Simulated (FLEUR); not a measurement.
# AlP (F-43m) in FLEUR: band structure with LDA

Aim: the band structure of AlP with LDA.

Everything below comes from runs of FLEUR MaX-R8.1 (later development tree). Logs are shortened: lines on timing, memory, paths and dates and some standing lists are left out, and cuts for length are marked.

**The experiment to reproduce.**

From a printed reference work, data compilation, for a bulk crystal of AlP at 4.2 K: band gap 2.505 eV (indirect).

The results are compared with them further down.

## 1. The structure

It takes space group F-43m (No. 216, cubic). Conventional cell: a = 5.451 Å, b = 5.451 Å, c = 5.451 Å, α = 90.00°, β = 90.00°, γ = 90.00°. P (site symmetry -43m) is surrounded by 4 Al at 2.36 Å. Al (site symmetry -43m) is surrounded by 4 P at 2.36 Å.

## 2. Band structure, LDA

inp.xml reads:

```xml
<?xml version="1.0" encoding="UTF-8" standalone="no"?>
<fleurInput fleurInputVersion="0.39">
   <comment>
      AlP                                                                                                 
   </comment>
   <calculationSetup>
      <cutoffs Kmax="4.73" Gmax="14.7" GmaxXC="14.7" numbands="0"/>
      <scfLoop itmax="60" minDistance="0.00001" maxIterBroyd="15" imix="Anderson" alpha="0.05" precondParam="0.0" spinf="2.0" sdNocoIR="T"/>
      <coreElectrons ctail="T" frcor="F" kcrel="0" coretail_lmax="0"/>
      <xcFunctional name="vwn" relativisticCorrections="F"/>
      <magnetism jspins="1"/>
      <soc l_soc="F" theta="0.0" phi="0.0" spav="F"/>
      <expertModes spex="0" secvar="F"/>
      <geometryOptimization l_f="F" forcealpha="1.0" forcemix="BFGS" epsdisp="0.00001" epsforce="0.00001"/>
      <ldaU l_linMix="F" mixParam="0.05" spinf="1.0"/>
   </calculationSetup>
   <cell>
      <bzIntegration valenceElectrons="22.0" mode="hist" fermiSmearingEnergy="0.00183747">
         <kPointListSelection listName="default-1"/>
         <!-- k-points included here -->
         <xi:include xmlns:xi="http://www.w3.org/2001/XInclude" href="kpts.xml"> </xi:include>
      </bzIntegration>
      <!-- symmetry operations included here -->
      <xi:include xmlns:xi="http://www.w3.org/2001/XInclude" href="sym.xml"> </xi:include>
      <bulkLattice scale="1.0">
         <bravaisMatrix>
            <row-1>    0.0000000000000000     5.1504485525972994     5.1504485525972994</row-1>
[... 30 lines left out ...]
         <energyParameters s="3" p="3" d="3" f="4"/>
         <lo type="SCLO" l="0" n="2" eDeriv="0"/>
         <lo type="SCLO" l="1" n="2" eDeriv="0"/>
         <lo type="SCLO" l="2" n="3" eDeriv="2"/>
         <lo type="SCLO" l="3" n="4" eDeriv="2"/>
      </species>
   </atomSpecies>
   <atomGroups>
      <atomGroup species="Phosphorous (P)">
         <relPos label="                   1">-1.000/4.000 -1.000/4.000 -1.000/4.000</relPos>
         <force calculate="T" relaxXYZ="TTT"/>
      </atomGroup>
      <atomGroup species="Aluminum (Al)">
         <relPos label="                   2">.0000000000 .0000000000 .0000000000</relPos>
         <force calculate="T" relaxXYZ="TTT"/>
      </atomGroup>
   </atomGroups>
   <output dos="F" band="F" slice="F">
      <checks vchk="F" cdinf="F"/>
      <bandDOS minEnergy="-.5*Htr" maxEnergy="0.5*Htr" sigma="0.015" storeEVData="T"/>
      <vacuumDOS vacdos="F" integ="F" star="F" nstars="0" locx1="0.0" locy1="0.0" locx2="0.0" locy2="0.0" nstm="0" tworkf="0.0"/>
      <unfoldingBand unfoldBand="F" supercellX="1" supercellY="1" supercellZ="1"/>
      <plotting iplot="0" polar="F">
         <plot TwoD="T" vec1="  1.0  0.0  0.0" vec2="  0.0  1.0  0.0" vec3="  0.0  0.0  1.0" zero="  0.0  0.0  0.0" file="plot"/>
      </plotting>
      <chargeDensitySlicing numkpt="0" minEigenval="0.0" maxEigenval="0.0" nnne="0" pallst="F"/>
      <specialOutput eonly="F"/>
      <moessbauerParams electricFieldGradient="T" isomerShift="T" coreHyperfine="T" valenceHyperfine="T"/>
      <magneticCircularDichroism mcd="F" energyLo="-10.0" energyUp="0.0"/>
   </output>
  <!-- We include the file relax.xml here to enable relaxations (see documentation) -->
  <xi:include xmlns:xi="http://www.w3.org/2001/XInclude" href="relax.xml"> <xi:fallback/> </xi:include>
</fleurInput>
```

crystal.txt reads:

```
AlP
&input cartesian=F /
0.0000000000  2.7255000000  2.7255000000
2.7255000000  0.0000000000  2.7255000000
2.7255000000  2.7255000000  0.0000000000
1.8897261246
1.0 1.0 1.0

2
15 0.7500000000  0.7500000000  0.7500000000
13 0.0000000000  0.0000000000  0.0000000000

&kpt div1=8 div2=8 div3=8 gamma=T /
```

inp.xml (bands) reads:

```
<?xml version="1.0" encoding="UTF-8" standalone="no"?>
<fleurInput fleurInputVersion="0.39">
   <comment>
      AlP                                                                                                 
   </comment>
   <calculationSetup>
      <cutoffs Kmax="4.73" Gmax="14.7" GmaxXC="14.7" numbands="0"/>
      <scfLoop itmax="60" minDistance="0.00001" maxIterBroyd="15" imix="Anderson" alpha="0.05" precondParam="0.0" spinf="2.0" sdNocoIR="T"/>
      <coreElectrons ctail="T" frcor="F" kcrel="0" coretail_lmax="0"/>
      <xcFunctional name="vwn" relativisticCorrections="F"/>
      <magnetism jspins="1"/>
      <soc l_soc="F" theta="0.0" phi="0.0" spav="F"/>
      <expertModes spex="0" secvar="F"/>
      <geometryOptimization l_f="F" forcealpha="1.0" forcemix="BFGS" epsdisp="0.00001" epsforce="0.00001"/>
      <ldaU l_linMix="F" mixParam="0.05" spinf="1.0"/>
   </calculationSetup>
   <cell>
      <bzIntegration valenceElectrons="22.0" mode="hist" fermiSmearingEnergy="0.00183747">
         <kPointListSelection listName="path-1"/>
         <!-- k-points included here -->
         <xi:include xmlns:xi="http://www.w3.org/2001/XInclude" href="kpts.xml"> </xi:include>
      </bzIntegration>
      <!-- symmetry operations included here -->
      <xi:include xmlns:xi="http://www.w3.org/2001/XInclude" href="sym.xml"> </xi:include>
      <bulkLattice scale="1.0">
         <bravaisMatrix>
            <row-1>    0.0000000000000000     5.1504485525972994     5.1504485525972994</row-1>
[... 29 lines left out ...]
         </electronConfig>
         <energyParameters s="3" p="3" d="3" f="4"/>
         <lo type="SCLO" l="0" n="2" eDeriv="0"/>
         <lo type="SCLO" l="1" n="2" eDeriv="0"/>
         <lo type="SCLO" l="2" n="3" eDeriv="2"/>
         <lo type="SCLO" l="3" n="4" eDeriv="2"/>
      </species>
   </atomSpecies>
   <atomGroups>
      <atomGroup species="Phosphorous (P)">
         <relPos label="                   1">-1.000/4.000 -1.000/4.000 -1.000/4.000</relPos>
         <force calculate="T" relaxXYZ="TTT"/>
      </atomGroup>
      <atomGroup species="Aluminum (Al)">
         <relPos label="                   2">.0000000000 .0000000000 .0000000000</relPos>
         <force calculate="T" relaxXYZ="TTT"/>
      </atomGroup>
   </atomGroups>
   <output dos="F" band="T" slice="F">
      <checks vchk="F" cdinf="F"/>
      <bandDOS minEnergy="-.5*Htr" maxEnergy="0.5*Htr" sigma="0.015" storeEVData="T"/>
      <vacuumDOS vacdos="F" integ="F" star="F" nstars="0" locx1="0.0" locy1="0.0" locx2="0.0" locy2="0.0" nstm="0" tworkf="0.0"/>
      <unfoldingBand unfoldBand="F" supercellX="1" supercellY="1" supercellZ="1"/>
      <plotting iplot="0" polar="F">
         <plot TwoD="T" vec1="  1.0  0.0  0.0" vec2="  0.0  1.0  0.0" vec3="  0.0  0.0  1.0" zero="  0.0  0.0  0.0" file="plot"/>
      </plotting>
      <chargeDensitySlicing numkpt="0" minEigenval="0.0" maxEigenval="0.0" nnne="0" pallst="F"/>
      <specialOutput eonly="F"/>
      <moessbauerParams electricFieldGradient="T" isomerShift="T" coreHyperfine="T" valenceHyperfine="T"/>
      <magneticCircularDichroism mcd="F" energyLo="-10.0" energyUp="0.0"/>
   </output>
  <!-- We include the file relax.xml here to enable relaxations (see documentation) -->
  <xi:include xmlns:xi="http://www.w3.org/2001/XInclude" href="relax.xml"> <xi:fallback/> </xi:include>
</fleurInput>
```

Potentials or basis: all-electron, FLAPW.

Command:

```bash
$ inpgen -f crystal.txt -profile fastHighL
$ # inp.xml edited to the form shown
$ fleur_MPI
$ fleur_MPI   # second run, on inp.xml (bands)
```

Log:

```text
Welcome to FLEUR        (www.flapw.de)
      MaX-Release 8.1          (www.max-centre.eu)

 ========== k-point set info ==========
 Selected k-point list: default-1
 k-point list type: mesh
 8 x 8 x 8
 Number of k points: 29

 ------------Calculation Setup---------------------------
 Number of MPI-tasks      :            1
 Number of PE/node        :            1
 Number of OMP-threads    :            1
 Most efficient MPI parallelization for:
           1          29
 Additional eigenvalue parallelization possible
 Number of basis functions:          587
 Approximate size of matrices (H+S) per k-point:         0.010 GB
 --------------------------------------------------------
 Iteration:     1   Distance:       8.39397570 me/bohr^3
 Iteration:     2   Distance:       7.76059117 me/bohr^3
 Iteration:     3   Distance:       3.37314320 me/bohr^3
 Iteration:     4   Distance:       0.88832542 me/bohr^3
 Iteration:     5   Distance:       0.48660552 me/bohr^3
 Iteration:     6   Distance:       0.07593936 me/bohr^3
 Iteration:     7   Distance:       0.08693042 me/bohr^3
 Iteration:     8   Distance:       0.01157893 me/bohr^3
 Iteration:     9   Distance:       0.00375945 me/bohr^3
 Iteration:    10   Distance:       0.00116498 me/bohr^3
 Iteration:    11   Distance:       0.00020812 me/bohr^3
 Iteration:    12   Distance:       0.00014324 me/bohr^3
 Iteration:    13   Distance:       0.00000659 me/bohr^3

 ********************************************************************
 Run finished successfully
 Stop message:
   all done
 ********************************************************************
```

output (bands):

```text
Welcome to FLEUR        (www.flapw.de)
      MaX-Release 8.1          (www.max-centre.eu)

 ========== k-point set info ==========
 Selected k-point list: path-1
 k-point list type: path
 Number of k points: 60

 ------------Calculation Setup---------------------------
 Number of MPI-tasks      :            1
 Number of PE/node        :            1
 Number of OMP-threads    :            1
 Most efficient MPI parallelization for:
           1           2           3           4           5           6          10          12          15          20          30          60
 Additional eigenvalue parallelization possible
 Number of basis functions:          587
 Approximate size of matrices (H+S) per k-point:         0.010 GB
 --------------------------------------------------------
 Fermi energy correction for insulators:
 No automatic correction of the Fermi energy has been performed.

 Note: Band structure data (together with different weights) is also stored in the banddos.hdf file.
       A convenient way of extracting and plotting the data from that file is by making use of the

 ********************************************************************
 Run finished successfully
 Stop message:
   Charge density postprocessing done.
 ********************************************************************
```

out.xml (last iteration):

```text
<iteration numberForCurrentRun="   13" overallNumber="   13">
         <energyParameters units="Htr">
            <atomicEP atomType="1" spin="1" branch="3s" branchLowest="-5.92" branchHighest="0.83" value="-0.2266158119"/>
            <atomicEP atomType="1" spin="1" branch="3p" branchLowest="-4.13" branchHighest="1.35" value="0.0034293692"/>
            <atomicEP atomType="1" spin="1" branch="3d" branchLowest="-9.99" branchHighest="1.88" value="0.2209930349"/>
            <atomicEP atomType="1" spin="1" branch="4f" branchLowest="-9.99" branchHighest="4.27" value="0.3899217265"/>
            <loAtomicEP atomType="1" spin="1" branch="2p" branchLowest="-9.99" branchHighest="-4.13" value="-4.1354766984"/>
            <loAtomicEP atomType="1" spin="1" branch="3s" branchLowest="-5.92" branchHighest="0.83" value="-0.2266158119"/>
            <loAtomicEP atomType="1" spin="1" branch="3d" branchLowest="-9.99" branchHighest="1.88" value="0.2209918480"/>
            <loAtomicEP atomType="1" spin="1" branch="4f" branchLowest="-9.99" branchHighest="4.27" value="0.3899258182"/>
            <atomicEP atomType="2" spin="1" branch="3s" branchLowest="-3.56" branchHighest="1.65" value="-0.0689536015"/>
            <atomicEP atomType="2" spin="1" branch="3p" branchLowest="-2.16" branchHighest="2.07" value="0.0784823203"/>
            <atomicEP atomType="2" spin="1" branch="3d" branchLowest="-9.99" branchHighest="2.25" value="0.2505258403"/>
            <atomicEP atomType="2" spin="1" branch="4f" branchLowest="-9.99" branchHighest="4.50" value="0.4159441933"/>
            <loAtomicEP atomType="2" spin="1" branch="2s" branchLowest="-54.89" branchHighest="-3.56" value="-3.5629270844"/>
            <loAtomicEP atomType="2" spin="1" branch="2p" branchLowest="-9.99" branchHighest="-2.16" value="-2.1738876021"/>
            <loAtomicEP atomType="2" spin="1" branch="3d" branchLowest="-9.99" branchHighest="2.25" value="0.2505258113"/>
            <loAtomicEP atomType="2" spin="1" branch="4f" branchLowest="-9.99" branchHighest="4.50" value="0.4159481627"/>
         </energyParameters>
         <eigenvalues>
            <eigenvaluesAt spin="1" ikpt="1" k_x="0.00000000" k_y="0.00000000" k_z="0.00000000">
                      -4.1353712514       -4.1353712514       -4.1353712514       -3.5629070926       -2.1737743025
                      -2.1737743025       -2.1737743025       -0.2520258253        0.1721113743        0.1721113743
                       0.1721113743        0.2876019112        0.3367232058        0.3367232058        0.3367232058
                       0.4953824394        0.4953824394        0.5406109641
            </eigenvaluesAt>
            <eigenvaluesAt spin="1" ikpt="2" k_x="0.00000000" k_y="0.00000000" k_z="0.12500000">
                      -4.1353709904       -4.1353709904       -4.1353709401       -3.5629067834       -2.1737753858
                      -2.1737737997       -2.1737737997       -0.2456231370        0.1261611161        0.1665774323
                       0.1665774323        0.3036694612        0.3471979477        0.3471979477        0.3554113333
                       0.4767897505        0.4767897505        0.5646813790
            </eigenvaluesAt>
            <eigenvaluesAt spin="1" ikpt="3" k_x="0.00000000" k_y="0.00000000" k_z="0.25000000">
                      -4.1353708733       -4.1353708144       -4.1353708144       -3.5629062030       -2.1737802309
                      -2.1737739799       -2.1737739799       -0.2275763367        0.0537678674        0.1556397912
[... 22 lines left out ...]
            <state n="1" l="0" j="0.5" energy="-75.8397923492" weight="1.0000000000"/>
            <state n="2" l="0" j="0.5" energy="-5.9237233334" weight="1.0000000000"/>
         </coreStates>
         <coreStates atomType="     2" atomicNumber=" 13" spin="1" kinEnergy="    158.1871146247" eigValSum="   -109.7716845104" lostElectrons=" 0.000000">
            <state n="1" l="0" j="0.5" energy="-54.8858422552" weight="1.0000000000"/>
         </coreStates>
         <allElectronCharges>
            <spinDependentCharge spin="1" total="28.0000000" interstitial="3.8721733" mtSpheres="24.1278267"/>
            <totalCharge value="27.9999999967"/>
         </allElectronCharges>
         <moessbauerParams unitsHFF="kG" unitsIS="e/bohr^3" unitsEFG="Htr/bohr^2">
            <coreIsomerShift atomType="1" isTotal="2355.65578">
               <shell n="1" l="0" isomerShift="2194.08121"/>
               <shell n="2" l="0" isomerShift="161.57457"/>
            </coreIsomerShift>
            <coreIsomerShift atomType="2" isTotal="1388.84187">
               <shell n="1" l="0" isomerShift="1388.84187"/>
            </coreIsomerShift>
            <isomerShift atomType="1" nucleusRadius="0.0000742" averageDensity="2368.23876"/>
            <isomerShift atomType="2" nucleusRadius="0.0000708" averageDensity="1487.00787"/>
            <electricFieldGradient atomType="1" VXX="0.00000" VYY="0.00000" VZZ="0.00000" asymParam="0.00000">
            </electricFieldGradient>
            <electricFieldGradient atomType="2" VXX="0.00000" VYY="0.00000" VZZ="0.00000" asymParam="0.00000">
            </electricFieldGradient>
         </moessbauerParams>
         <totalEnergy                                    value="     -582.9832254083" units="Htr">
            <sumOfEigenvalues                            value="     -318.2181708479">
               <coreElectrons value="-273.2987158757"/>
               <valenceElectrons value="-44.9194549721"/>
            </sumOfEigenvalues>
            <densityCoulombPotentialIntegral value="-849.6595266244"/>
            <densityEffectivePotentialIntegral value="-902.2436236443"/>
            <chargeDenXCDenIntegral value="-39.8026097875"/>
            <FockExchangeEnergyValence value="0.0000000000"/>
            <FockExchangeEnergyCore value="0.0000000000"/>
            <atomTypeDependentContributions atomType="1">
               <electronNucleiInteractionDifferentMTs value="402.7177494652"/>
               <MadelungTerm value="-7.6031581462"/>
            </atomTypeDependentContributions>
            <atomTypeDependentContributions atomType="2">
               <electronNucleiInteractionDifferentMTs value="285.6778470967"/>
               <MadelungTerm value="-6.3775503969"/>
            </atomTypeDependentContributions>
            <tkbTimesEntropy value="0.0000000000"/>
            <freeEnergy value="-582.9832254083"/>
            <extrapolationTo0K value="-582.9832254083"/>
         </totalEnergy>
         <densityConvergence units="me/bohr^3">
            <chargeDensity spin="1" distance="0.0000065855"/>
         </densityConvergence>
      </iteration>
```

Wall time 68 s (1 thread of Arm Neoverse V2, shared host); peak memory 0.06 GiB.

What came out:

* Free energy: -15863.7817 eV
* Band gap on the k mesh: 1.44 eV, indirect (least direct gap 3.14 eV)
* Band gap along the path: 1.44 eV, indirect (least direct gap 3.14 eV)
* Valence electrons inside the program's atomic spheres: P 9.08; Al 9.05 (radii P 2.07, Al 2.07 bohr)

Levels at the corners of the path, in eV from the valence-band top:
| point | band 8 | band 9 | band 10 | band 11 | band 12 | band 13 | band 14 | band 15 |
| --- | --- | --- | --- | --- | --- | --- | --- | --- |
| Γ | -11.54 | 0.00 | 0.00 | 0.00 | 3.14 | 4.48 | 4.48 | 4.48 |
| X | -9.16 | -5.37 | -2.13 | -2.13 | 1.44 | 2.33 | 10.94 | 10.94 |
| W | -9.11 | -4.97 | -3.23 | -2.87 | 4.23 | 5.87 | 6.02 | 6.27 |
| K | -9.19 | -5.08 | -3.48 | -1.75 | 2.30 | 5.01 | 8.38 | 8.64 |
| Γ | -11.54 | 0.00 | 0.00 | 0.00 | 3.14 | 4.48 | 4.48 | 4.48 |
| L | -9.83 | -5.60 | -0.77 | -0.77 | 2.68 | 4.74 | 4.74 | 8.09 |
| U | -9.19 | -5.08 | -3.48 | -1.75 | 2.30 | 5.01 | 8.38 | 8.64 |
| W | -9.11 | -4.97 | -3.23 | -2.87 | 4.23 | 5.87 | 6.02 | 6.27 |
| L | -9.83 | -5.60 | -0.77 | -0.77 | 2.68 | 4.74 | 4.74 | 8.09 |
| K | -9.19 | -5.08 | -3.48 | -1.75 | 2.30 | 5.01 | 8.38 | 8.64 |
| U | -9.19 | -5.08 | -3.48 | -1.75 | 2.30 | 5.01 | 8.38 | 8.64 |
| X | -9.16 | -5.37 | -2.13 | -2.13 | 1.44 | 2.33 | 10.94 | 10.94 |

Core levels (eV from the Fermi level):
```tsv
atom	levels
1 P	1s1/2 -2068.4, 2s1/2 -165.9
2 Al	1s1/2 -1498.2
```

## 3. How close it comes

Step 2. A measured gap of AlP is 2.505 eV (indirect; 4.2 K; a printed reference work, data compilation); the calculated 1.44 eV misses it by -1.07 eV. The value is that of LDA, without temperature or zero-point motion. Semilocal functionals fall short of measured gaps as a rule.
